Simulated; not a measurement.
Structure: KRb₂ScF₆ (from a published structure), at its r2SCAN minimum. The symmetry is Fm-3m (No. 225, cubic); a = 9.020 Å in the conventional setting, 18.35 Å³ an atom. K has 6 F at 2.50 Å; Rb has 12 F at 3.20 Å; Sc has 6 F at 2.01 Å; F has 1 Sc at 2.01 Å and 1 K at 2.50 Å and 4 Rb at 3.20 Å.

```yaml
crystal:
  lattice:
    - [0.00000, 4.51019, 4.51019]
    - [4.51019, 0.00000, 4.51019]
    - [4.51019, 4.51019, 0.00000]
  atoms:
    - { symbol: K, position: [0.50000, 0.50000, 0.50000] }
    - { symbol: Rb, position: [0.25000, 0.25000, 0.25000] }
    - { symbol: Rb, position: [0.75000, 0.75000, 0.75000] }
    - { symbol: Sc, position: [0.00000, 0.00000, 0.00000] }
    - { symbol: F, position: [0.77710, 0.22290, 0.22290] }
    - { symbol: F, position: [0.22290, 0.77710, 0.22290] }
    - { symbol: F, position: [0.22290, 0.77710, 0.77710] }
    - { symbol: F, position: [0.77710, 0.22290, 0.77710] }
    - { symbol: F, position: [0.22290, 0.22290, 0.77710] }
    - { symbol: F, position: [0.77710, 0.77710, 0.22290] }
```

The questions ask for values computed with an electronic-structure code on this geometry. No magnetic order; the structure comes from an open crystallographic database, the properties from the calculation.

Given (6×6×6 mesh): The PBE gap is direct at Γ: 6.64 eV.

Task: Estimate the gap with PBE+SOC on 6×6×6.

Result: With PBE+SOC the gap is 6.63 eV and direct, at Γ. The gap differs by -0.01 eV from PBE's.

Task: What does HSE06 give for the gap (4×4×4 mesh)?

Result: With HSE06 the gap is 8.68 eV and direct, at Γ. The gap differs by +2.04 eV from PBE's.

Task: How strongly does the crystal screen a field with clamped ions (r2SCAN)?

Result: ε∞: 2.05 in all directions. Born charges, averaged over directions: K +1.24, Rb +1.21, Sc +3.33, F -1.16 e.

Only the levels marked +SOC include spin-orbit coupling.

The meshes of the hybrids are coarse, so their gaps aren't converged to the digits shown.

Time and hardware: 6 timed runs behind this (inputs of 10 atoms) took 6.3 s to 1.7 min of wall time each (median 18 s), on 2 threads of AMD EPYC 7R13 (Zen 3), plus one NVIDIA H100 GPU for 2 of the runs. Among them: PBE band structure, 6.3 s on 2 threads; PBE relaxation, 12 s on 2 threads; r2SCAN relaxation, 15 s on 2 threads; HSE06 single point, 1.7 min on one NVIDIA H100 GPU, with 2 threads. The times give a sense of scale, and aren't a controlled comparison. The hosts were shared, so the times are rough. The program was a development build.
